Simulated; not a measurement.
Crystal: YCo5.

```
CELL_PARAMETERS angstrom
4.94200 0.00000 0.00000
-2.47100 4.27990 0.00000
0.00000 0.00000 3.97600
ATOMIC_POSITIONS crystal
Y 0.00000 0.00000 0.00000
Co 0.00000 0.50000 0.50000
Co 0.50000 0.50000 0.50000
Co 0.50000 0.00000 0.50000
Co 0.66667 0.33333 0.00000
Co 0.33333 0.66667 0.00000
```

- Program: an electronic-structure code
- Task: single point
- Functional: PBE
- Potentials or basis: built-in PAW
- Cutoff: 420 eV (not typed: the program's choice for these potentials)
- k mesh: 6 × 6 × 7
- Occupations: fermi-dirac, width 0.05 eV
- Spin: collinear spin, ferromagnetic start
- Starting moments: [0.0, 2.0, 2.0, 2.0, 2.0, 2.0] μB

On this cell: pressure -2.2 GPa; largest force under 0.003 eV/Å; net moment 7.26 μB per cell; site moments Y -0.18; Co +1.62, +1.58 μB; band gap on the k mesh none (metal or under the smearing width).

The same run follows on a disturbed copy (atoms moved at random, drawn with an rms of 0.05 Å):

```
Y Co
1.0
     4.94200    0.00000    0.00000
    -2.47100    4.27990    0.00000
     0.00000    0.00000    3.97600
Y Co
1 5
Direct
  0.99437 0.99495 0.99648
  0.00367 0.50399 0.51944
  0.50241 0.50229 0.50106
  0.49900 0.98946 0.49667
  0.66322 0.34455 0.00109
  0.32261 0.66345 0.00415
```

What changes?

The energy (extrapolated to zero smearing) moves by +7.7 meV/atom; pressure -1.8 GPa; largest force 0.608 eV/Å; net moment 7.25 μB per cell; site moments Y -0.17; Co +1.61, +1.59, +1.56 μB; band gap on the k mesh none (metal or under the smearing width).

Forces in eV/Å, atoms in the order of the input:
```
Y   -0.046  0.315  0.109
Co  -0.191 -0.287 -0.501
Co   0.044 -0.170  0.025
Co  -0.076  0.491  0.136
Co   0.118 -0.234  0.138
Co   0.152 -0.114  0.094
```

Stress tensor (GPa, compression positive):
```
-1.61  0.08  0.08
 0.08 -1.27  0.05
 0.08  0.05 -2.65
```

Run times: of two timed runs behind this (PBE single point; inputs of 6 atoms), the shorter needed 21 s of wall time and the longer 2.8 min, on 2 threads of Arm Neoverse V1. Launch command: `dft run input.yaml --threads 2 --pin off --max-ram 5120MiB --backend cpu --events-out ev --progress --plain --runs-dir out`. The hosts were shared with other jobs. The program was a development build.
